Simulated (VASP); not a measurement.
# InAs (P6_3mc) in VASP: further runs

The runs below take InAs through single point, relaxation of cell and atoms, with PBE, PW91.

All numbers are computed with VASP 6.6.1; they aren't measurements. Logs are shortened: lines on timing, memory, paths and dates and some standing lists are left out, and cuts for length are marked.

### 1 The crystal as given

The structure is hexagonal, space group P6_3mc (No. 186). Conventional cell: a = 4.311 Å, b = 4.311 Å, c = 7.089 Å, α = 90.00°, β = 90.00°, γ = 120.00°. In (site symmetry 3m) is surrounded by 4 As at 2.64 to 2.65 Å. As (site symmetry 3m) has 4 In at 2.64 to 2.65 Å as nearest neighbours.

Measurements of this composition are mostly on another form, of space group No. 216.

### 2 Single point, PBE

Input file INCAR:

```
PREC = Accurate
ENCUT = 520
EDIFF = 1E-6
ISMEAR = 0
SIGMA = 0.011
LREAL = F
LASPH = T
NELM = 80
ALGO = Fast
ISIF = 2
LWAVE = F
LCHARG = F
GGA = PE
```

Input file KPOINTS:

```
Automatic mesh
0
Gamma
  7 7 4
```

Input file POSCAR:

```
InAs
1.0
    4.3113997005      0.0000000000      0.0000000000
   -2.1556998503      3.7337816665      0.0000000000
    0.0000000000      0.0000000000      7.0887855800
In As
2 2
Direct
    0.3333333333      0.6666666667      0.0005881400
    0.6666666667      0.3333333333      0.5005881400
    0.3333333333      0.6666666667      0.3749118600
    0.6666666667      0.3333333333      0.8749118600
```

Potentials or basis: VASP PAW PBE potentials, release 64 (In_d, As).

On the command line:

```sh
$ cat potpaw_PBE.64/In_d/POTCAR potpaw_PBE.64/As/POTCAR > POTCAR
$ mpirun -np 1 vasp_std > vasp.out
```

OUTCAR:

```text
PREC = Accurate
   ENCUT = 520
   EDIFF = 1E-6
   ISMEAR = 0
   LREAL = F
   LASPH = T
   NELM = 80
   ISIF = 2
   GGA = PE

 ion  position               nearest neighbor table
   1  0.333  0.667  0.001-   4 2.64   4 2.64   4 2.64   3 2.65
   2  0.667  0.333  0.501-   3 2.64   3 2.64   3 2.64   4 2.65
   3  0.333  0.667  0.375-   2 2.64   2 2.64   2 2.64   1 2.65
   4  0.667  0.333  0.875-   1 2.64   1 2.64   1 2.64   2 2.65

  LATTYP: Found a hexagonal cell.
 ALAT       =     4.3113997005
 C/A-ratio  =     1.6441958697

  Lattice vectors:

 A1 = (   4.3113997005,   0.0000000000,   0.0000000000)
 A2 = (  -2.1556998503,   3.7337816665,   0.0000000000)
 A3 = (   0.0000000000,   0.0000000000,   7.0887855800)

Analysis of symmetry for initial positions (statically):
=====================================================================
 Subroutine PRICEL returns:
 Original cell was already a primitive cell.

 Routine SETGRP: Setting up the symmetry group for a
 hexagonal supercell.

 Subroutine GETGRP returns: Found 12 space group operations
 (whereof  6 operations were pure point group operations)
 out of a pool of 24 trial point group operations.

The static configuration has the point symmetry C_3v.
 The point group associated with its full space group is C_6v.

Analysis of symmetry for dynamics (positions and initial velocities):
=====================================================================
 Subroutine PRICEL returns:
 Original cell was already a primitive cell.

 Routine SETGRP: Setting up the symmetry group for a
 hexagonal supercell.

 Subroutine GETGRP returns: Found 12 space group operations
 (whereof  6 operations were pure point group operations)
 out of a pool of 24 trial point group operations.

The dynamic configuration has the point symmetry C_3v.
 The point group associated with its full space group is C_6v.

 Subroutine INISYM returns: Found 12 space group operations
 (whereof  6 operations are pure point group operations),
 and found     1 'primitive' translations

----------------------------------------------------------------------------------------

                                     Primitive cell

  volume of cell :     114.1140

  direct lattice vectors                    reciprocal lattice vectors
     4.311399700  0.000000000  0.000000000     0.231943236  0.133912490  0.000000000
    -2.155699850  3.733781667  0.000000000     0.000000000  0.267824980  0.000000000
     0.000000000  0.000000000  7.088785580     0.000000000  0.000000000  0.141067887

  length of vectors
     4.311399700  4.311399701  7.088785580     0.267824980  0.267824980  0.141067887

  position of ions in fractional coordinates (direct lattice)
     0.333333333  0.666666667  0.000588140
     0.666666667  0.333333333  0.500588140
     0.333333333  0.666666667  0.374911860
     0.666666667  0.333333333  0.874911860

  ion indices of the primitive-cell ions
   primitive index   ion index
                 1           1
                 2           2
                 3           3
                 4           4

----------------------------------------------------------------------------------------

 KPOINTS: Automatic mesh

Automatic generation of k-mesh.
 Grid dimensions read from file:
 generate k-points for:    7    7    4

 Generating k-lattice:

  Cartesian coordinates                     Fractional coordinates (reciprocal lattice)
     0.033134748  0.019130356  0.000000000     0.142857143 -0.000000000  0.000000000
     0.000000000  0.038260711  0.000000000     0.000000000  0.142857143  0.000000000
     0.000000000  0.000000000  0.035266972     0.000000000  0.000000000  0.250000000

  Length of vectors
     0.038260711  0.038260711  0.035266972

  Shift w.r.t. Gamma in fractional coordinates (k-lattice)
     0.000000000  0.000000000  0.000000000

 Subroutine IBZKPT returns following result:
 ===========================================

 Found     24 irreducible k-points:

 Following reciprocal coordinates:
            Coordinates               Weight
  0.000000  0.000000  0.000000      1.000000
  0.142857 -0.000000  0.000000      6.000000
  0.285714 -0.000000  0.000000      6.000000
  0.428571  0.000000  0.000000      6.000000
  0.142857  0.142857  0.000000      6.000000
  0.285714  0.142857  0.000000     12.000000
[... 16 lines left out ...]
  0.428571  0.142857  0.500000      6.000000
  0.285714  0.285714  0.500000      6.000000
   k-points           NKPTS =     24   k-points in BZ     NKDIM =     24   number of bands    NBANDS=     22
   number of dos      NEDOS =    301   number of ions     NIONS =      4
   total plane-waves  NPLWV =  55296
   dimension x,y,z NGX =    32 NGY =   32 NGZ =   54
   dimension x,y,z NGXF=    64 NGYF=   64 NGZF=  108
   ions per type =               2   2
   NGX,Y,Z   is equivalent  to a cutoff of  12.34, 12.34, 12.66 a.u.
   NGXF,Y,Z  is equivalent  to a cutoff of  24.68, 24.68, 25.33 a.u.
 SYSTEM =  unknown system
   PREC   = accura    normal or accurate (medium, high low for compatibility)
   ISTART =      0    job   : 0-new  1-cont  2-samecut
   ICHARG =      2    charge: 1-file 2-atom 10-const
   ISPIN  =      1    spin polarized calculation?
   LNONCOLLINEAR =      F non collinear calculations
   LSORBIT =      F    spin-orbit coupling
   LASPH  =      T    aspherical Exc in radial PAW
   ENCUT  =  520.0 eV  38.22 Ry    6.18 a.u.   8.02  8.02 13.18*2*pi/ulx,y,z
   NELM   =     80;   NELMIN=  2; NELMDL= -5     # of ELM steps
   EDIFF  = 0.1E-05   stopping-criterion for ELM
   LREAL  =      F    real-space projection
   EDIFFG = 0.1E-04   stopping-criterion for IOM
   NSW    =      0    number of steps for IOM
   IBRION =     -1    ionic relax: 0-MD 1-quasi-New 2-CG
   NFREE  =      0    steps in history (QN), initial steepest desc. (CG)
   ISIF   =      2    stress and relaxation
   ISYM   =      2    0-nonsym 1-usesym 2-fastsym
   POTIM  = 0.5000    time-step for ionic-motion
   TEBEG  =    0.0;   TEEND  =   0.0 temperature during run
   PSTRESS=    0.0 pullay stress
   NELECT =      36.0000    total number of electrons
   NUPDOWN=      -1.0000    fix difference up-down
   EMIN   =  10.00;   EMAX   =-10.00  energy-range for DOS
   EFERMI =   0.00;   METHOD = LEGACY
   ISMEAR =     0;   SIGMA  =   0.01  broadening in eV -4-tet -1-fermi 0-gaus
   EFERMI_NEDOS =   21; number of points for ismear=-14 and -15
   IALGO  =     68    algorithm
   IMIX   =      4    mixing-type and parameters
     AMIX     =   0.40;   BMIX     =  1.00
     AMIX_MAG =   1.60;   BMIX_MAG =  1.00
  volume/ion in A,a.u.               =      28.53       192.52
  Fermi-wavevector in a.u.,A,eV,Ry     =   1.114455  2.106015 16.898580  1.242011
  Thomas-Fermi vector in A             =   2.251050
   LORBIT       =      0    0 simple, 1 ext, 2 COOP (PROOUT), +10 PAW based schemes
   GGA     = PE    functional components
   LHFCALC =     F    Hartree Fock is set to
   AEXX    =    0.0000 exact exchange contribution
   IVDW    =     0    specifies the selected vdW correction
   LEPSILON=     F    determine dielectric tensor
   LRPA    =     F    only Hartree local field effects (RPA)
 non-spin polarized calculation
 RMM-DIIS sequential band-by-band and
 Gauss-broadening in eV      SIGMA  =   0.01
  energy-cutoff  :      520.00
  volume of cell :      114.11
 maximum number of plane-waves:      3091
   NGX = 17   NGY = 17   NGZ = 27

 number of electron      36.0000008 magnetization

 Free energy of the ion-electron system (eV)
  ---------------------------------------------------
  ext. energy  EPLUGINS =         0.00000000
  ---------------------------------------------------
  free energy    TOTEN  =       -15.37071398 eV

  energy without entropy =      -15.37065066  energy(sigma->0) =      -15.37068232

 E-fermi :   4.2454     XC(G=0):  -8.9481

 val. band max:        4.2454471876   @ k =   0.0000   0.0000   0.0000
 cond. band min:       4.2454472011   @ k =   0.0000   0.0000   0.0000
 fundamental gap:      0.0000000135
 Fermi energy:         4.2454471943

 k-point     1 :       0.0000    0.0000    0.0000
  band No.  band energies     occupation
      1     -10.2480      2.00000
      2     -10.1400      2.00000
      3     -10.1359      2.00000
      4     -10.1359      2.00000
      5     -10.1182      2.00000
      6     -10.1182      2.00000
[... 14 lines left out ...]
     21       7.9843      0.00000
     22       7.9862      0.00000

 k-point     2 :       0.1429   -0.0000    0.0000
  band No.  band energies     occupation
      1     -10.2585      2.00000
      2     -10.1593      2.00000
      3     -10.1332      2.00000
      4     -10.1292      2.00000
      5     -10.1096      2.00000
      6     -10.1094      2.00000
[... 14 lines left out ...]
     21       7.7368      0.00000
     22       8.3381      0.00000

 k-point     3 :       0.2857   -0.0000    0.0000
  band No.  band energies     occupation
      1     -10.2806      2.00000
      2     -10.2086      2.00000
      3     -10.1206      2.00000
      4     -10.1169      2.00000
      5     -10.0912      2.00000
      6     -10.0898      2.00000
[... 14 lines left out ...]
     21       8.1420      0.00000
     22       8.6381      0.00000

 k-point     4 :       0.4286    0.0000    0.0000
  band No.  band energies     occupation
      1     -10.2962      2.00000
      2     -10.2471      2.00000
      3     -10.1118      2.00000
      4     -10.1103      2.00000
      5     -10.0779      2.00000
      6     -10.0741      2.00000
[... 14 lines left out ...]
     21       7.8935      0.00000
     22       8.8670      0.00000

 k-point     5 :       0.1429    0.1429    0.0000
  band No.  band energies     occupation
      1     -10.2735      2.00000
      2     -10.1946      2.00000
      3     -10.1229      2.00000
      4     -10.1211      2.00000
      5     -10.0969      2.00000
      6     -10.0962      2.00000
[... 14 lines left out ...]
     21       7.6651      0.00000
     22       8.3510      0.00000

 k-point     6 :       0.2857    0.1429    0.0000
  band No.  band energies     occupation
      1     -10.2881      2.00000
      2     -10.2371      2.00000
      3     -10.1156      2.00000
      4     -10.1092      2.00000
      5     -10.0837      2.00000
      6     -10.0815      2.00000
[... 14 lines left out ...]
     21       7.7021      0.00000
     22       8.8122      0.00000

 k-point     7 :       0.4286    0.1429    0.0000
  band No.  band energies     occupation
      1     -10.2926      2.00000
      2     -10.2569      2.00000
      3     -10.1138      2.00000
      4     -10.1037      2.00000
      5     -10.0788      2.00000
      6     -10.0741      2.00000
[... 324 lines left out ...]
      6     -10.0926      2.00000
[... 14 lines left out ...]
     21       7.4597      0.00000
     22       7.4597      0.00000

 k-point    21 :       0.1429    0.1429    0.5000
  band No.  band energies     occupation
      1     -10.2350      2.00000
      2     -10.2350      2.00000
      3     -10.1132      2.00000
      4     -10.1132      2.00000
      5     -10.1050      2.00000
      6     -10.1050      2.00000
[... 14 lines left out ...]
     21       7.8138      0.00000
     22       7.8138      0.00000

 k-point    22 :       0.2857    0.1429    0.5000
  band No.  band energies     occupation
      1     -10.2616      2.00000
      2     -10.2616      2.00000
      3     -10.1024      2.00000
      4     -10.1024      2.00000
      5     -10.0945      2.00000
      6     -10.0945      2.00000
[... 14 lines left out ...]
     21       8.0369      0.00000
     22       8.0369      0.00000

 k-point    23 :       0.4286    0.1429    0.5000
  band No.  band energies     occupation
      1     -10.2730      2.00000
      2     -10.2730      2.00000
      3     -10.0969      2.00000
      4     -10.0969      2.00000
      5     -10.0925      2.00000
      6     -10.0925      2.00000
[... 14 lines left out ...]
     21       7.9162      0.00000
     22       7.9162      0.00000

 k-point    24 :       0.2857    0.2857    0.5000
  band No.  band energies     occupation
      1     -10.2712      2.00000
      2     -10.2712      2.00000
      3     -10.0969      2.00000
      4     -10.0969      2.00000
      5     -10.0920      2.00000
      6     -10.0920      2.00000
[... 14 lines left out ...]
     21       8.8222      0.00000
     22       8.8225      0.00000

------------------------ aborting loop because EDIFF is reached ----------------------------------------

  FORCE on cell =-STRESS in cart. coord.  units (eV):
  Direction    XX          YY          ZZ          XY          YZ          ZX
  --------------------------------------------------------------------------------------
  -------------------------------------------------------------------------------------
  Total        1.4715730      1.4715730      1.4218228     -0.0000000      0.0000000     -0.0000000
  in kB       20.6610961     20.6610961     19.9625958     -0.0000000      0.0000000     -0.0000000
  external PRESSURE =      20.4282627 kB  Pullay stress =       0.0000000 kB

 VOLUME and BASIS-vectors are now :
 -----------------------------------------------------------------------------
  energy-cutoff  :      520.00
  volume of cell :      114.11
      direct lattice vectors                 reciprocal lattice vectors
     4.311399700  0.000000000  0.000000000     0.231943236  0.133912490  0.000000000
    -2.155699850  3.733781667  0.000000000     0.000000000  0.267824980  0.000000000
     0.000000000  0.000000000  7.088785580     0.000000000  0.000000000  0.141067887

 POSITION                                       TOTAL-FORCE (eV/Angst)
 -----------------------------------------------------------------------------------
     -0.00000      2.48919      0.00417        -0.000000     -0.000000      0.010250
      2.15570      1.24459      3.54856         0.000000      0.000000      0.010250
     -0.00000      2.48919      2.65767         0.000000      0.000000     -0.010250
      2.15570      1.24459      6.20206        -0.000000     -0.000000     -0.010250
 -----------------------------------------------------------------------------------
    total drift:                               -0.000000      0.000000      0.000403

  FREE ENERGIE OF THE ION-ELECTRON SYSTEM (eV)
  ---------------------------------------------------
  free  energy   TOTEN  =       -15.3707139825 eV

  energy  without entropy=      -15.3706506551  energy(sigma->0) =      -15.37068232
```

Wall time 31 s (1 thread of Intel Xeon 6975P-C (Granite Rapids), shared host); peak memory 0.25 GiB.

Results:

| Property | Result |
| --- | --- |
| Free energy | -15.3707 eV |
| Pressure | 2.0 GPa |
| Largest force | 0.010 eV/Å |
| Band gap on the k mesh | none (metal or under the smearing width) |

Forces on the atoms (eV/Å):
```
In   0.000  0.000  0.010
In   0.000  0.000  0.010
As   0.000  0.000 -0.010
As   0.000  0.000 -0.010
```

Caveat: this crystal is a semiconductor, whose small gap the functional closes, so the metal is an error of the method.

### 3 Relaxation of cell and atoms, PW91

Input file INCAR:

```
ALGO = Fast
EDIFF = 1E-6
EDIFFG = -0.01
ENCUT = 600
GGA = 91
IBRION = 2
ISIF = 3
ISMEAR = -1
LASPH = T
LCHARG = F
LREAL = F
LWAVE = F
NELM = 100
NSW = 60
PREC = Accurate
SIGMA = 0.05
```

Input file KPOINTS:

```
k-points
0
Gamma
  7 7 4
```

POSCAR is that of step 2.

Potentials or basis: VASP PAW PBE potentials, release 64 (In_d, As).

On the command line:

```sh
$ cat potpaw_PBE.64/In_d/POTCAR potpaw_PBE.64/As/POTCAR > POTCAR
$ mpirun -np 1 vasp_std > vasp.out
```

Wall time 2.4 min (1 thread of Intel Xeon 6975P-C (Granite Rapids), shared host); peak memory 0.32 GiB.

The run converged. Its results:

```yaml
Free_energy: -15.5241 eV
Relaxed_volume: 29.60 Å³/atom
Relaxed_cell: a = 4.365 Å, b = 4.365 Å, c = 7.175 Å, α = 90.00°, β = 90.00°, γ = 120.00°
Space_group_after_relaxing_to_0.05_Å: P6_3mc (No. 186)
Energy_gained_by_relaxing: 6.4 meV/atom
Ionic_steps: 3
Pressure_after_relaxing: 0.0 GPa
Largest_force_after_relaxing: 0.007 eV/Å
Band_gap_on_the_k_mesh: none (metal or under the smearing width)
```

Forces in eV/Å, atoms in the order of the input:
```
In   0.000  0.000 -0.007
In   0.000  0.000 -0.007
As   0.000  0.000  0.007
As   0.000  0.000  0.007
```

Step by step:
| step | energy change (eV) | largest force (eV/Å) | pressure (GPa) | volume (Å³) |
| --- | --- | --- | --- | --- |
| 1 | 0.0000 | 0.0095 | 2.01 | 114.11 |
| 2 | -0.0221 | 0.0122 | -0.64 | 120.13 |
| 3 | -0.0258 | 0.0066 | 0.01 | 118.41 |

Final structure:
```cif
data_structure
_symmetry_space_group_name_H-M 'P 1'
_symmetry_Int_Tables_number 1
_cell_length_a 4.3654
_cell_length_b 4.3654
_cell_length_c 7.1746
_cell_angle_alpha 90.000
_cell_angle_beta 90.000
_cell_angle_gamma 120.000
_cell_volume 118.41
loop_
_atom_site_label
_atom_site_type_symbol
_atom_site_fract_x
_atom_site_fract_y
_atom_site_fract_z
_atom_site_occupancy
In1 In 0.33333 0.66667 0.00064 1
In2 In 0.66667 0.33333 0.50064 1
As1 As 0.33333 0.66667 0.37486 1
As2 As 0.66667 0.33333 0.87487 1
```

Levels at points of the mesh, in eV from the Fermi level:
| k point | band 14 | band 15 | band 16 | band 17 | band 18 | band 19 | band 20 | band 21 | band 22 |
| --- | --- | --- | --- | --- | --- | --- | --- | --- | --- |
| (0.00, 0.00, 0.00) | -0.98 | -0.98 | -0.57 | -0.12 | -0.02 | -0.02 | 0.57 | 3.69 | 3.69 |
| (0.00, 0.00, 0.50) | -3.69 | -0.55 | -0.55 | -0.55 | -0.55 | 1.08 | 1.08 | 4.31 | 4.31 |

Caveat: the PAW data sets were made with another functional, which shifts forces and pressure a little; this crystal is a semiconductor, whose small gap the functional closes, so the metal is an error of the method.
